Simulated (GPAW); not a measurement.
# CsH (Fm-3m) in GPAW: further runs, part 2 of 2

GPAW 26.7.0. The steps go on from the part before.

## Step 3: Relaxation of cell and atoms, PBEsol, target pressure 30 GPa, at which the enthalpy is minimised

run.py reads:

```python
from ase import Atoms
from ase.filters import FrechetCellFilter
from ase.io import write
from ase.optimize import BFGS
from ase.units import GPa
from gpaw import GPAW, PW, setup_paths

setup_paths.insert(0, '.')

atoms = Atoms(['Cs', 'H'],
              cell=[[0.0, 3.188, 3.188],
                    [3.188, 0.0, 3.188],
                    [3.188, 3.188, 0.0]],
              scaled_positions=[[0.0, 0.0, 0.0],
                                [0.5, 0.5, 0.5]],
              pbc=True)

calc = GPAW(mode=PW(600),
            xc='PBEsol',
            kpts={'size': (7, 7, 7), 'gamma': True},
            occupations={'name': 'fermi-dirac', 'width': 0.05},
            nbands=13,
            convergence={'density': 1e-05, 'forces': 0.0001},
            maxiter=150,
            txt='gpaw.txt')
atoms.calc = calc
opt = BFGS(FrechetCellFilter(atoms, scalar_pressure=30 * GPa), trajectory='relax.traj', logfile='-')
done = opt.run(fmax=0.02, steps=60)
calc.write('gs.gpw')
write('result.traj', atoms)
print('Converged:', done)
print('Cell:', atoms.cell.cellpar().round(4))
print('Volume:', round(atoms.get_volume(), 4))
print(atoms.get_scaled_positions().round(5))
```

Potentials or basis: PAW data sets generated in the run's folder for this functional, pw.

Started as:

```bash
gpaw-setup -f PBEsol Cs H
OMP_NUM_THREADS=1 python run.py
```

gpaw.txt:

```text
__  _  _
 | _ |_)|_||  |
 |__||  | ||/\| - 26.7.0

Input parameters:
  mode=PW(ecut=600.0),
  convergence={'density': 1e-05, 'forces': 0.0001},
  kpts=MonkhorstPack(size=(7, 7, 7), gamma=True),
  maxiter=150,
  nbands=13,
  occupations=Occupations(name='fermi-dirac', width=0.05),
  xc=XC(name='PBEsol')

Diagonalizing LCAO Hamiltonian
Converting LCAO to pw mode

                 H

       Cs

Atoms  # Å, Bohr magnetons
|   | symbol |        x |        y |        z |    initial magnetic moments |
|---|--------|----------|----------|----------|-----------------------------|
| 0 |     Cs | 0.000000 | 0.000000 | 0.000000 | ( 0.0000,  0.0000,  0.0000) |
| 1 |      H | 3.188000 | 3.188000 | 3.188000 | ( 0.0000,  0.0000,  0.0000) |

Unit cell  # Å
| periodic |        x |        y |        z |  lengths |    angles |
|----------|----------|----------|----------|----------|-----------|
|      yes | 0.000000 | 3.188000 | 3.188000 | 4.508513 | 60.000000 |
|      yes | 3.188000 | 0.000000 | 3.188000 | 4.508513 | 60.000000 |
|      yes | 3.188000 | 3.188000 | 0.000000 | 4.508513 | 60.000000 |

Number of symmetries: 48
Symmetry operations  # r_c * U_cc + t_c -> r_c
|    | kind |            matrix            |
|----|------|------------------------------|
|  0 |  σ   |  1, 0, 0,  1, 0,-1,  1,-1, 0 |
|  1 |  C2  |  1, 0, 0,  1,-1, 0,  1, 0,-1 |
|  2 |  E   |  1, 0, 0,  0, 1, 0,  0, 0, 1 |
|  3 |  σ   |  1, 0, 0,  0, 0, 1,  0, 1, 0 |
|  4 |  C4  |  1, 0,-1,  1, 0, 0,  1,-1, 0 |
|  5 |  S6  |  1, 0,-1,  1,-1, 0,  1, 0, 0 |
|  6 |  σ   |  1, 0,-1,  0, 1,-1,  0, 0,-1 |
|  7 |  C3  |  1, 0,-1,  0, 0,-1,  0, 1,-1 |
|  8 |  S6  |  1,-1, 0,  1, 0, 0,  1, 0,-1 |
[... 225 lines left out ...]
Stress tensor  # eV/Ang^3
|        x |        y |        z |
|----------|----------|----------|
| 0.003155 | 0.000000 | 0.000000 |
| 0.000000 | 0.003155 | 0.000000 |
| 0.000000 | 0.000000 | 0.003155 |

Forces  # eV/Ang
|        x |        y |       z |
|----------|----------|---------|
| -0.00000 | -0.00000 | 0.00000 |  # Cs   0
|  0.00000 |  0.00000 | 0.00000 |  # H    1

Interpolating wave functions to new cell

                H

       Cs

Atoms  # Å, Bohr magnetons
|   | symbol |         x |         y |        z |    initial magnetic moments |
|---|--------|-----------|-----------|----------|-----------------------------|
| 0 |     Cs | -0.000000 | -0.000000 | 0.000000 | ( 0.0000,  0.0000,  0.0000) |
| 1 |      H |  3.050570 |  3.050570 | 3.050570 | ( 0.0000,  0.0000,  0.0000) |

Unit cell  # Å
| periodic |         x |         y |         z |  lengths |    angles |
|----------|-----------|-----------|-----------|----------|-----------|
|      yes | -0.000000 |  3.050570 |  3.050570 | 4.314158 | 60.000000 |
|      yes |  3.050570 | -0.000000 |  3.050570 | 4.314158 | 60.000000 |
|      yes |  3.050570 |  3.050570 | -0.000000 | 4.314158 | 60.000000 |

Number of symmetries: 48
Symmetry operations  # r_c * U_cc + t_c -> r_c
|    | kind |            matrix            |
|----|------|------------------------------|
|  0 |  σ   |  1, 0, 0,  1, 0,-1,  1,-1, 0 |
|  1 |  C2  |  1, 0, 0,  1,-1, 0,  1, 0,-1 |
|  2 |  E   |  1, 0, 0,  0, 1, 0,  0, 0, 1 |
|  3 |  σ   |  1, 0, 0,  0, 0, 1,  0, 1, 0 |
[... 257 lines left out ...]
|      yes | -0.000000 |  2.760270 | 2.760270 | 3.903612 | 60.000000 |
|      yes |  2.760270 | -0.000000 | 2.760270 | 3.903612 | 60.000000 |
|      yes |  2.760270 |  2.760270 | 0.000000 | 3.903612 | 60.000000 |

Number of symmetries: 48
Symmetry operations  # r_c * U_cc + t_c -> r_c
|    | kind |            matrix            |
|----|------|------------------------------|
|  0 |  σ   |  1, 0, 0,  1, 0,-1,  1,-1, 0 |
|  1 |  C2  |  1, 0, 0,  1,-1, 0,  1, 0,-1 |
|  2 |  E   |  1, 0, 0,  0, 1, 0,  0, 0, 1 |
|  3 |  σ   |  1, 0, 0,  0, 0, 1,  0, 1, 0 |
|  4 |  C4  |  1, 0,-1,  1, 0, 0,  1,-1, 0 |
|  5 |  S6  |  1, 0,-1,  1,-1, 0,  1, 0, 0 |
|  6 |  σ   |  1, 0,-1,  0, 1,-1,  0, 0,-1 |
|  7 |  C3  |  1, 0,-1,  0, 0,-1,  0, 1,-1 |
|  8 |  S6  |  1,-1, 0,  1, 0, 0,  1, 0,-1 |
[... 244 lines left out ...]
Atoms  # Å, Bohr magnetons
|   | symbol |         x |        y |         z |    initial magnetic moments |
|---|--------|-----------|----------|-----------|-----------------------------|
| 0 |     Cs | -0.000000 | 0.000000 | -0.000000 | ( 0.0000,  0.0000,  0.0000) |
| 1 |      H |  2.497596 | 2.497596 |  2.497596 | ( 0.0000,  0.0000,  0.0000) |

Unit cell  # Å
| periodic |        x |         y |        z |  lengths |    angles |
|----------|----------|-----------|----------|----------|-----------|
|      yes | 0.000000 |  2.497596 | 2.497596 | 3.532134 | 60.000000 |
|      yes | 2.497596 | -0.000000 | 2.497596 | 3.532134 | 60.000000 |
|      yes | 2.497596 |  2.497596 | 0.000000 | 3.532134 | 60.000000 |

Number of symmetries: 48
Symmetry operations  # r_c * U_cc + t_c -> r_c
|    | kind |            matrix            |
|----|------|------------------------------|
|  0 |  σ   |  1, 0, 0,  1, 0,-1,  1,-1, 0 |
|  1 |  C2  |  1, 0, 0,  1,-1, 0,  1, 0,-1 |
|  2 |  E   |  1, 0, 0,  0, 1, 0,  0, 0, 1 |
|  3 |  σ   |  1, 0, 0,  0, 0, 1,  0, 1, 0 |
|  4 |  C4  |  1, 0,-1,  1, 0, 0,  1,-1, 0 |
|  5 |  S6  |  1, 0,-1,  1,-1, 0,  1, 0, 0 |
|  6 |  σ   |  1, 0,-1,  0, 1,-1,  0, 0,-1 |
|  7 |  C3  |  1, 0,-1,  0, 0,-1,  0, 1,-1 |
|  8 |  S6  |  1,-1, 0,  1, 0, 0,  1, 0,-1 |
[... 227 lines left out ...]
Stress tensor  # eV/Ang^3
|         x |         y |         z |
|-----------|-----------|-----------|
| -0.154268 |  0.000000 | -0.000000 |
|  0.000000 | -0.154268 |  0.000000 |
| -0.000000 |  0.000000 | -0.154268 |

Forces  # eV/Ang
|        x |       y |       z |
|----------|---------|---------|
|  0.00000 | 0.00000 | 0.00000 |  # Cs   0
| -0.00000 | 0.00000 | 0.00000 |  # H    1

Interpolating wave functions to new cell

               H

       Cs

Atoms  # Å, Bohr magnetons
|   | symbol |         x |        y |         z |    initial magnetic moments |
|---|--------|-----------|----------|-----------|-----------------------------|
| 0 |     Cs | -0.000000 | 0.000000 | -0.000000 | ( 0.0000,  0.0000,  0.0000) |
| 1 |      H |  2.444862 | 2.444862 |  2.444862 | ( 0.0000,  0.0000,  0.0000) |

Unit cell  # Å
| periodic |        x |        y |        z |  lengths |    angles |
|----------|----------|----------|----------|----------|-----------|
|      yes | 0.000000 | 2.444862 | 2.444862 | 3.457557 | 60.000000 |
|      yes | 2.444862 | 0.000000 | 2.444862 | 3.457557 | 60.000000 |
|      yes | 2.444862 | 2.444862 | 0.000000 | 3.457557 | 60.000000 |

Number of symmetries: 48
Symmetry operations  # r_c * U_cc + t_c -> r_c
|    | kind |            matrix            |
|----|------|------------------------------|
|  0 |  σ   |  1, 0, 0,  1, 0,-1,  1,-1, 0 |
|  1 |  C2  |  1, 0, 0,  1,-1, 0,  1, 0,-1 |
|  2 |  E   |  1, 0, 0,  0, 1, 0,  0, 0, 1 |
|  3 |  σ   |  1, 0, 0,  0, 0, 1,  0, 1, 0 |
|  4 |  C4  |  1, 0,-1,  1, 0, 0,  1,-1, 0 |
|  5 |  S6  |  1, 0,-1,  1,-1, 0,  1, 0, 0 |
|  6 |  σ   |  1, 0,-1,  0, 1,-1,  0, 0,-1 |
|  7 |  C3  |  1, 0,-1,  0, 0,-1,  0, 1,-1 |
|  8 |  S6  |  1,-1, 0,  1, 0, 0,  1, 0,-1 |
[... 245 lines left out ...]
Atoms  # Å, Bohr magnetons
|   | symbol |         x |        y |         z |    initial magnetic moments |
|---|--------|-----------|----------|-----------|-----------------------------|
| 0 |     Cs | -0.000000 | 0.000000 | -0.000000 | ( 0.0000,  0.0000,  0.0000) |
| 1 |      H |  2.450543 | 2.450543 |  2.450543 | ( 0.0000,  0.0000,  0.0000) |

Unit cell  # Å
| periodic |        x |        y |         z |  lengths |    angles |
|----------|----------|----------|-----------|----------|-----------|
|      yes | 0.000000 | 2.450543 |  2.450543 | 3.465592 | 60.000000 |
|      yes | 2.450543 | 0.000000 |  2.450543 | 3.465592 | 60.000000 |
|      yes | 2.450543 | 2.450543 | -0.000000 | 3.465592 | 60.000000 |

Number of symmetries: 48
Symmetry operations  # r_c * U_cc + t_c -> r_c
|    | kind |            matrix            |
|----|------|------------------------------|
|  0 |  σ   |  1, 0, 0,  1, 0,-1,  1,-1, 0 |
|  1 |  C2  |  1, 0, 0,  1,-1, 0,  1, 0,-1 |
|  2 |  E   |  1, 0, 0,  0, 1, 0,  0, 0, 1 |
|  3 |  σ   |  1, 0, 0,  0, 0, 1,  0, 1, 0 |
|  4 |  C4  |  1, 0,-1,  1, 0, 0,  1,-1, 0 |
|  5 |  S6  |  1, 0,-1,  1,-1, 0,  1, 0, 0 |
|  6 |  σ   |  1, 0,-1,  0, 1,-1,  0, 0,-1 |
|  7 |  C3  |  1, 0,-1,  0, 0,-1,  0, 1,-1 |
|  8 |  S6  |  1,-1, 0,  1, 0, 0,  1, 0,-1 |
[... 225 lines left out ...]
Stress tensor  # eV/Ang^3
|         x |         y |         z |
|-----------|-----------|-----------|
| -0.187270 |  0.000000 |  0.000000 |
|  0.000000 | -0.187270 |  0.000000 |
|  0.000000 |  0.000000 | -0.187270 |

Forces  # eV/Ang
|       x |        y |        z |
|---------|----------|----------|
| 0.00000 | -0.00000 | -0.00000 |  # Cs   0
| 0.00000 | -0.00000 | -0.00000 |  # H    1

# Writing to gs.gpw (mode='')
```

It took 36 s on 1 thread of Intel Xeon Platinum 8488C (Sapphire Rapids), shared host; peak memory 0.18 GiB.

What came out:

| Quantity | Value |
| --- | --- |
| Free energy | -3.0323 eV |
| Relaxed volume | 14.72 Å³/atom |
| Relaxed cell | a = 3.466 Å, b = 3.466 Å, c = 3.466 Å, α = 60.00°, β = 60.00°, γ = 60.00° |
| Space group after relaxing (to 0.05 Å) | Fm-3m (No. 225) |
| Energy change on relaxing (the enthalpy is what falls) | +817.5 meV/atom |
| Ionic steps | 6 |
| Pressure after relaxing | 30.0 GPa |
| Band gap on the k mesh | 0.18 eV, indirect (least direct gap 0.99 eV) |

Step by step:
```
step  energy change (eV)  largest force (eV/Å)  pressure (GPa)  volume (Å³)
   1              0.0000                0.0000           -0.51        64.80
   2              0.0080                0.0000            0.91        56.78
   3              0.3453                0.0000            7.74        42.06
   4              1.3392                0.0000           24.72        31.16
   5              1.6739                0.0000           30.69        29.23
   6              1.6349                0.0000           30.00        29.43
```

Final structure:
```cif
data_structure
_symmetry_space_group_name_H-M 'P 1'
_symmetry_Int_Tables_number 1
_cell_length_a 3.4656
_cell_length_b 3.4656
_cell_length_c 3.4656
_cell_angle_alpha 60.000
_cell_angle_beta 60.000
_cell_angle_gamma 60.000
_cell_volume 29.43
loop_
_atom_site_label
_atom_site_type_symbol
_atom_site_fract_x
_atom_site_fract_y
_atom_site_fract_z
_atom_site_occupancy
Cs1 Cs 0.00000 0.00000 0.00000 1
H1 H 0.50000 0.50000 0.50000 1
```

Caveat: the real-space grid changes only in steps as the cell moves; the volume moved by over 15 % at a fixed basis, so the end points are rough; spin-orbit coupling is left out, which moves the levels of the heavy elements; an odd mesh through Γ misses points on the zone boundary, where band edges often lie.
